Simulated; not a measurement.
## SiO2 with fluorine replacing O — gradients around a point defect

Defect: fluorine replacing O, cell charge +1, 54 atoms; a supercell of SiO2 (quartz type, P3_221) built from a measured structure from the Crystallography Open Database (COD), with the ions relaxed around the defect (PBE).

```yaml
crystal:
  lattice:
    - [7.37454, 4.25769, 0.00000]
    - [-7.37454, 4.25769, 0.00000]
    - [0.00000, 0.00000, 10.81680]
  atoms:
    - { symbol: Si, position: [0.14834, 0.82492, 0.32845] }
    - { symbol: Si, position: [0.15410, 0.84480, 0.83462] }
    - { symbol: Si, position: [0.48789, 0.51417, 0.32931] }
    - { symbol: Si, position: [0.48897, 0.51178, 0.83374] }
    - { symbol: Si, position: [0.82459, 0.17864, 0.33337] }
    - { symbol: Si, position: [0.81929, 0.17978, 0.83359] }
    - { symbol: Si, position: [0.15529, 0.31025, 0.16452] }
    - { symbol: Si, position: [0.15208, 0.31181, 0.66945] }
    - { symbol: Si, position: [0.49598, 0.98225, 0.16494] }
    - { symbol: Si, position: [0.48680, 0.97173, 0.66907] }
    - { symbol: Si, position: [0.82121, 0.64491, 0.16286] }
    - { symbol: Si, position: [0.82134, 0.64412, 0.66793] }
    - { symbol: Si, position: [0.35780, 0.17920, 0.99939] }
    - { symbol: Si, position: [0.36800, 0.19027, 0.51141] }
    - { symbol: Si, position: [0.68955, 0.84595, 0.99868] }
    - { symbol: Si, position: [0.69068, 0.84445, 0.50114] }
    - { symbol: Si, position: [0.02278, 0.51168, 0.99890] }
    - { symbol: Si, position: [0.02068, 0.50848, 0.50291] }
    - { symbol: F, position: [0.22234, 0.03872, 0.39437] }
    - { symbol: O, position: [0.22881, 0.04757, 0.88925] }
    - { symbol: O, position: [0.56039, 0.71046, 0.39214] }
    - { symbol: O, position: [0.56170, 0.71389, 0.88854] }
    - { symbol: O, position: [0.89815, 0.38081, 0.38977] }
    - { symbol: O, position: [0.89250, 0.38184, 0.88875] }
    - { symbol: O, position: [0.29391, 0.85717, 0.22542] }
    - { symbol: O, position: [0.28399, 0.84693, 0.72264] }
    - { symbol: O, position: [0.62131, 0.51836, 0.22093] }
    - { symbol: O, position: [0.61703, 0.51436, 0.72033] }
    - { symbol: O, position: [0.95614, 0.18020, 0.22390] }
    - { symbol: O, position: [0.95045, 0.18183, 0.72273] }
    - { symbol: O, position: [0.48685, 0.10574, 0.05464] }
    - { symbol: O, position: [0.48007, 0.09649, 0.55386] }
    - { symbol: O, position: [0.82056, 0.77478, 0.05394] }
    - { symbol: O, position: [0.82089, 0.77254, 0.55610] }
    - { symbol: O, position: [0.14946, 0.43555, 0.05372] }
    - { symbol: O, position: [0.15337, 0.44040, 0.55784] }
    - { symbol: O, position: [0.23237, 0.18281, 0.11233] }
    - { symbol: O, position: [0.22356, 0.18079, 0.60909] }
    - { symbol: O, position: [0.56265, 0.84793, 0.11125] }
    - { symbol: O, position: [0.56171, 0.84657, 0.61149] }
    - { symbol: O, position: [0.89893, 0.51825, 0.11197] }
    - { symbol: O, position: [0.89239, 0.51350, 0.61142] }
    - { symbol: O, position: [0.28605, 0.44082, 0.27531] }
    - { symbol: O, position: [0.28593, 0.43572, 0.77887] }
    - { symbol: O, position: [0.62370, 0.10905, 0.27672] }
    - { symbol: O, position: [0.61817, 0.10708, 0.77582] }
    - { symbol: O, position: [0.95410, 0.77507, 0.27552] }
    - { symbol: O, position: [0.95201, 0.77080, 0.77869] }
    - { symbol: O, position: [0.48147, 0.37155, 0.43498] }
    - { symbol: O, position: [0.48710, 0.38111, 0.94402] }
    - { symbol: O, position: [0.81823, 0.04564, 0.44389] }
    - { symbol: O, position: [0.81554, 0.04852, 0.94395] }
    - { symbol: O, position: [0.15020, 0.71367, 0.44666] }
    - { symbol: O, position: [0.15261, 0.71424, 0.94488] }
```

Atom numbers follow the list; atoms alike are taken as one site, whose name carries the number of the first.

The defect sits at fractional position (0.2223, 0.0387, 0.3944).

The numbers come from a DFT calculation (PBE, plane waves and PAW (field gradients read without the response of the frozen cores, which leaves them typically 4 to 6 % off), scalar-relativistic, 420 eV cutoff, Γ-centred 3×3×2 k-points, Fermi–Dirac smearing 0.01 eV, cell charge +1).

V_zz is the principal component of the electric field gradient with the largest magnitude, η = (V_xx − V_yy)/V_zz and C_Q = eQV_zz/h.

Moments used: Q(17O) = -25.58 mb. A dash for C_Q marks nuclei without such a moment.

(1) What gradients do the nuclei at and around the defect feel?

Answers

(1) The run is not spin-polarised.

```
site  atoms alike  distance (Å)  V_zz (10²¹ V/m²)     η  C_Q (MHz)
   F            1          0.00             17.26  0.23          –
 Si1            1          1.75              7.72  0.05          –
Si14            1          1.79              8.18  0.14          –
 O53            1          2.58              9.59  0.32      -5.93
 O47            1          2.60              9.61  0.36      -5.94
 O49            1          2.62             10.25  0.21      -6.34
 O38            1          2.62              9.75  0.21      -6.03
 O32            1          2.64              9.70  0.15      -6.00
 O25            1          2.65             10.23  0.27      -6.33
 O37            1          3.27              9.47  0.30      -5.86
 O45            1          3.41              9.43  0.30      -5.84
 O43            1          3.44              9.45  0.25      -5.85
 Si6            1          6.32              0.67  0.62          –
 O22            1          7.23              9.62  0.26      -5.95
```

The nearest sites are listed, then the nearest (where missing) and the farthest of each element: 14 of 54 sites, with |V_zz| up to 9.79 on the others.

In the pure host the sites of O and Si aren't cubic and carry a gradient already, which isn't given here, so their values aren't the defect's effect alone.

The impurity has 2 Si at 1.75–1.79 Å, angle 143°.

The defect repeats with the cell of 54 atoms, so it feels its images. Si6 and O22 lie about as near to a second image as to the first, so V_zz and η there (zeros too) aren't those beside a lone defect. A uniform background compensates the cell's charge.

The run behind this (54 atoms in its input) took 4.5 min on 4 threads of Intel Xeon Platinum 8259CL (Skylake/Cascade Lake), with a peak memory of 3.5 GiB. The command was `dft run input.yaml --threads 4 --pin off --max-ram 8192MiB --backend cpu --events-out ev --progress --plain --runs-dir out`. The machine was shared with other jobs. The program was a development build.
